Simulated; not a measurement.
Runs of the program on Co. Symmetry: P6_3/mmc, No. 194, hexagonal system. The conventional cell has a = 2.471 Å, b = 2.471 Å, c = 8.088 Å, α = 90.00°, β = 90.00°, γ = 120.00°. Co (site symmetry -6m2) is surrounded by 12 Co at 2.47 Å. Around Co (site symmetry -3m) lie 12 Co at 2.47 Å.

| task | level | potentials or basis | U | cutoff (eV) | basis error allowed | gap on the mesh (eV) | pressure (GPa) | moment (μB) | V0 of scaled cells (Å³/atom) | B0 (GPa) |
| --- | --- | --- | --- | --- | --- | --- | --- | --- | --- | --- |
| band structure | r2SCAN | all-electron LAPW, scalar-relativistic | - | 290 | 0.002 eV/atom | - | -0.1 | 7.08 | - | - |
| single point | PBE | all-electron LAPW, scalar-relativistic | - | 314 | 0.001 eV/atom | none | 4.6 | 6.61 | - | - |
| band structure | LDA | all-electron LAPW, scalar-relativistic | - | 290 | 0.002 eV/atom | - | -14.7 | 6.36 | - | - |
| band structure | PBE | all-electron LAPW, scalar-relativistic | - | 290 | 0.002 eV/atom | - | 4.6 | 6.61 | - | - |
| density of states | PBEsol+U | all-electron LAPW, scalar-relativistic | Co d U = 4 eV | 290 | 0.002 eV/atom | none | (c) | 7.10 | - | - |
| equation of state | PBE | all-electron LAPW, scalar-relativistic | - | - | 0.001 eV/atom | - | - | - | (b) | 210 |
| equation of state | PBEsol | all-electron LAPW, scalar-relativistic | - | - | 0.002 eV/atom | - | - | - | 10.41 | (a) |
| band structure | PBEsol | all-electron LAPW, non-relativistic | - | 290 | 0.002 eV/atom | - | -2.1 | 6.48 | - | - |

Alike in all rows: spin collinear, ferromagnetic start; cell as given; k mesh 12 × 12 × 4; smearing fermi-dirac 0.05 eV.

**Question.** Estimate the missing entries.

**Answer.** (a) 231; (b) 10.92; (c) 17.0.

Caveats: the cell was scaled at fixed shape and fractional positions, which overstates the stiffness of a crystal with free parameters, most of all of layers and chains (some runs); the magnetic state may not be the lowest (some runs); U is the effective U less J, on atomic orbitals that reach past the spheres (some runs); the U is typed as a test and isn't derived for this compound (some runs).

A k mesh can miss the band edges.

A gap of «none» marks a metal or a gap under the smearing width.

Not every run made on this cell is shown here.

Timing: 8 timed runs behind this (inputs of 4 atoms) took 15 s to 7.3 min of wall time each (median 44 s), on 4 threads of various Intel Xeon processors. Of these: LDA band structure, 15 s; PBE band structure, 16 s; r2SCAN band structure, 26 s; PBE single point, 61 s; PBEsol equation of state, 2.8 min; PBE equation of state, 7.3 min. Each time covers all that its run computed. The hosts were shared, so the times are rough. The program was a development build.
